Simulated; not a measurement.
Crystal: YbSn3.

```
Yb Sn
1.0
     4.86100    0.00000    0.00000
     0.00000    4.86100    0.00000
     0.00000    0.00000    4.86100
Yb Sn
1 3
Cartesian
  0.0000 0.0000 0.0000
  2.4305 2.4305 0.0000
  2.4305 0.0000 2.4305
  0.0000 2.4305 2.4305
```

Base run:

| Quantity | Value |
| --- | --- |
| Program | unnamed code |
| Functional | LDA |
| Potentials or basis | all-electron LAPW, scalar-relativistic |
| Cutoff | 177 eV (chosen from the basis error) |
| Basis error allowed | 0.002 eV/atom |
| k mesh | 6 × 6 × 6 |
| Occupations | fermi-dirac, width 0.05 eV |
| Spin | collinear spin, ferromagnetic start |
| Starting moments | [1.0, 0.0, 0.0, 0.0] μB |

Its results: pressure -7.3 GPa; net moment 0.00 μB per cell.

Q: The run is repeated on the same cell with these changes: functional from LDA to PBEsol. What comes out?

A: Pressure -5.8 GPa; net moment 0.00 μB per cell.

PBEsol binds less tightly than LDA, so the same cell stands under more pressure.

Caveats: an open f shell can end in a state above the lowest; the starting moments weren't kept.

Wall time of the runs with 4 atoms in the input: LDA band structure, 61 s; PBEsol band structure, 62 s. They ran on 4 threads of Arm Neoverse V1. The times give a sense of scale, and aren't a controlled comparison. The hosts were shared, so the times are rough. The program was a development build.
